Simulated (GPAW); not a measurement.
Write an ASE script for GPAW 26.7.0 that does the following.

| Property | Result |
| --- | --- |
| Task | equation of state |
| Functional | AM05 |
| Potentials or basis | PAW data sets generated in the run's folder for this functional |
| Cutoff | 800 eV |
| Basis | pw |
| k mesh | 7 × 7 × 7 |
| Occupations | fermi-dirac, width 0.05 eV |
| Spin | no spin polarisation |
| Maxiter | 150 |
| Eos scales | [0.94, 0.96, 0.98, 1.0, 1.02, 1.04, 1.06] |

The structure of BaO lies in BaO.cif:

```cif
data_BaO
_cell_length_a 5.50000000
_cell_length_b 5.50000000
_cell_length_c 5.50000000
_cell_angle_alpha 90.00000000
_cell_angle_beta 90.00000000
_cell_angle_gamma 90.00000000
_space_group_name_H-M_alt 'Fm-3m'
_space_group_name_Hall '-F 4 2 3'
_space_group_IT_number 225
loop_
_space_group_symop_operation_xyz
'x,y,z'
'-x,-y,-z'
'-y,x,z'
'y,-x,-z'
'-x,-y,z'
'x,y,-z'
'y,-x,z'
'-y,x,-z'
'x,-y,-z'
'-x,y,z'
'-y,-x,-z'
'y,x,z'
'-x,y,-z'
'x,-y,z'
'y,x,-z'
'-y,-x,z'
'z,x,y'
'-z,-x,-y'
'z,-y,x'
'-z,y,-x'
'z,-x,-y'
'-z,x,y'
'z,y,-x'
'-z,-y,x'
'-z,x,-y'
'z,-x,y'
'-z,-y,-x'
'z,y,x'
'-z,-x,y'
'z,x,-y'
'-z,y,x'
'z,-y,-x'
'y,z,x'
'-y,-z,-x'
'x,z,-y'
'-x,-z,y'
'-y,z,-x'
'y,-z,x'
'-x,z,y'
'x,-z,-y'
'-y,-z,x'
'y,z,-x'
'-x,-z,-y'
'x,z,y'
'y,-z,-x'
'-y,z,x'
'x,-z,y'
'-x,z,-y'
'x,y+1/2,z+1/2'
'-x,-y+1/2,-z+1/2'
'-y,x+1/2,z+1/2'
'y,-x+1/2,-z+1/2'
'-x,-y+1/2,z+1/2'
'x,y+1/2,-z+1/2'
'y,-x+1/2,z+1/2'
'-y,x+1/2,-z+1/2'
'x,-y+1/2,-z+1/2'
'-x,y+1/2,z+1/2'
'-y,-x+1/2,-z+1/2'
'y,x+1/2,z+1/2'
'-x,y+1/2,-z+1/2'
'x,-y+1/2,z+1/2'
'y,x+1/2,-z+1/2'
'-y,-x+1/2,z+1/2'
'z,x+1/2,y+1/2'
'-z,-x+1/2,-y+1/2'
'z,-y+1/2,x+1/2'
'-z,y+1/2,-x+1/2'
'z,-x+1/2,-y+1/2'
'-z,x+1/2,y+1/2'
'z,y+1/2,-x+1/2'
'-z,-y+1/2,x+1/2'
'-z,x+1/2,-y+1/2'
'z,-x+1/2,y+1/2'
'-z,-y+1/2,-x+1/2'
'z,y+1/2,x+1/2'
'-z,-x+1/2,y+1/2'
'z,x+1/2,-y+1/2'
'-z,y+1/2,x+1/2'
'z,-y+1/2,-x+1/2'
'y,z+1/2,x+1/2'
'-y,-z+1/2,-x+1/2'
'x,z+1/2,-y+1/2'
'-x,-z+1/2,y+1/2'
'-y,z+1/2,-x+1/2'
'y,-z+1/2,x+1/2'
'-x,z+1/2,y+1/2'
'x,-z+1/2,-y+1/2'
'-y,-z+1/2,x+1/2'
'y,z+1/2,-x+1/2'
'-x,-z+1/2,-y+1/2'
'x,z+1/2,y+1/2'
'y,-z+1/2,-x+1/2'
'-y,z+1/2,x+1/2'
'x,-z+1/2,y+1/2'
'-x,z+1/2,-y+1/2'
'x+1/2,y,z+1/2'
'-x+1/2,-y,-z+1/2'
'-y+1/2,x,z+1/2'
'y+1/2,-x,-z+1/2'
'-x+1/2,-y,z+1/2'
'x+1/2,y,-z+1/2'
'y+1/2,-x,z+1/2'
'-y+1/2,x,-z+1/2'
'x+1/2,-y,-z+1/2'
'-x+1/2,y,z+1/2'
'-y+1/2,-x,-z+1/2'
'y+1/2,x,z+1/2'
'-x+1/2,y,-z+1/2'
'x+1/2,-y,z+1/2'
'y+1/2,x,-z+1/2'
'-y+1/2,-x,z+1/2'
'z+1/2,x,y+1/2'
'-z+1/2,-x,-y+1/2'
'z+1/2,-y,x+1/2'
'-z+1/2,y,-x+1/2'
'z+1/2,-x,-y+1/2'
'-z+1/2,x,y+1/2'
'z+1/2,y,-x+1/2'
'-z+1/2,-y,x+1/2'
'-z+1/2,x,-y+1/2'
'z+1/2,-x,y+1/2'
'-z+1/2,-y,-x+1/2'
'z+1/2,y,x+1/2'
'-z+1/2,-x,y+1/2'
'z+1/2,x,-y+1/2'
'-z+1/2,y,x+1/2'
'z+1/2,-y,-x+1/2'
'y+1/2,z,x+1/2'
'-y+1/2,-z,-x+1/2'
'x+1/2,z,-y+1/2'
'-x+1/2,-z,y+1/2'
'-y+1/2,z,-x+1/2'
'y+1/2,-z,x+1/2'
'-x+1/2,z,y+1/2'
'x+1/2,-z,-y+1/2'
'-y+1/2,-z,x+1/2'
'y+1/2,z,-x+1/2'
'-x+1/2,-z,-y+1/2'
'x+1/2,z,y+1/2'
'y+1/2,-z,-x+1/2'
'-y+1/2,z,x+1/2'
'x+1/2,-z,y+1/2'
'-x+1/2,z,-y+1/2'
'x+1/2,y+1/2,z'
'-x+1/2,-y+1/2,-z'
'-y+1/2,x+1/2,z'
'y+1/2,-x+1/2,-z'
'-x+1/2,-y+1/2,z'
'x+1/2,y+1/2,-z'
'y+1/2,-x+1/2,z'
'-y+1/2,x+1/2,-z'
'x+1/2,-y+1/2,-z'
'-x+1/2,y+1/2,z'
'-y+1/2,-x+1/2,-z'
'y+1/2,x+1/2,z'
'-x+1/2,y+1/2,-z'
'x+1/2,-y+1/2,z'
'y+1/2,x+1/2,-z'
'-y+1/2,-x+1/2,z'
'z+1/2,x+1/2,y'
'-z+1/2,-x+1/2,-y'
'z+1/2,-y+1/2,x'
'-z+1/2,y+1/2,-x'
'z+1/2,-x+1/2,-y'
'-z+1/2,x+1/2,y'
'z+1/2,y+1/2,-x'
'-z+1/2,-y+1/2,x'
'-z+1/2,x+1/2,-y'
'z+1/2,-x+1/2,y'
'-z+1/2,-y+1/2,-x'
'z+1/2,y+1/2,x'
'-z+1/2,-x+1/2,y'
'z+1/2,x+1/2,-y'
'-z+1/2,y+1/2,x'
'z+1/2,-y+1/2,-x'
'y+1/2,z+1/2,x'
'-y+1/2,-z+1/2,-x'
'x+1/2,z+1/2,-y'
'-x+1/2,-z+1/2,y'
'-y+1/2,z+1/2,-x'
'y+1/2,-z+1/2,x'
'-x+1/2,z+1/2,y'
'x+1/2,-z+1/2,-y'
'-y+1/2,-z+1/2,x'
'y+1/2,z+1/2,-x'
'-x+1/2,-z+1/2,-y'
'x+1/2,z+1/2,y'
'y+1/2,-z+1/2,-x'
'-y+1/2,z+1/2,x'
'x+1/2,-z+1/2,y'
'-x+1/2,z+1/2,-y'
loop_
_atom_site_label
_atom_site_type_symbol
_atom_site_symmetry_multiplicity
_atom_site_Wyckoff_symbol
_atom_site_fract_x
_atom_site_fract_y
_atom_site_fract_z
_atom_site_occupancy
Ba1 Ba 4 a 0.0000000000 0.0000000000 0.0000000000 1
O1 O 4 b 0.5000000000 0.0000000000 0.0000000000 1
```

The input as run:

run.py

```python
import spglib
from ase import Atoms
from ase.eos import EquationOfState
from ase.io import Trajectory, read
from ase.units import GPa
from gpaw import GPAW, PW, setup_paths

setup_paths.insert(0, '.')

atoms = read('BaO.cif')
cell, positions, numbers = spglib.find_primitive(
    (atoms.cell[:], atoms.get_scaled_positions(), atoms.numbers), symprec=1e-4)
atoms = Atoms(numbers, cell=cell, scaled_positions=positions, pbc=True)

traj = Trajectory('eos.traj', 'w')
volumes, energies = [], []
for x in [0.94, 0.96, 0.98, 1.0, 1.02, 1.04, 1.06]:
    a = atoms.copy()
    a.set_cell(atoms.cell * x**(1 / 3), scale_atoms=True)
    calc = GPAW(mode=PW(800),
                xc='AM05',
                kpts={'size': (7, 7, 7), 'gamma': True},
                occupations={'name': 'fermi-dirac', 'width': 0.05},
                nbands=16,
                convergence={'density': 1e-05, 'energy': 1e-05},
                maxiter=150,
                txt=f'eos-{x:.2f}.txt')
    a.calc = calc
    energies.append(a.get_potential_energy(force_consistent=True))
    volumes.append(a.get_volume())
    p = -a.get_stress()[:3].mean() / GPa
    calc.write(f'eos-{x:.2f}.gpw')
    traj.write(a)
    print(f'{x:.2f} {volumes[-1]:10.4f} A^3 {energies[-1]:14.6f} eV {p:9.3f} GPa', flush=True)

v0, e0, B = EquationOfState(volumes, energies, eos='birchmurnaghan').fit()
print(f'V0 = {v0:.4f} A^3, E0 = {e0:.6f} eV, B0 = {B / GPa:.2f} GPa')
```

Potentials or basis: PAW data sets generated in the run's folder for this functional, pw.

Launch:

```sh
$ gpaw-setup -f AM05 Ba O
$ OMP_NUM_THREADS=1 python run.py
```

It gave:

```json
{"Equilibrium volume": "21.27 Å³/atom", "Bulk modulus": "73 GPa", "Pressure derivative of the bulk modulus": "4.3"}
```

Wall time 99 s on 1 thread of Arm Neoverse V2 (shared host), peak memory 0.26 GiB.
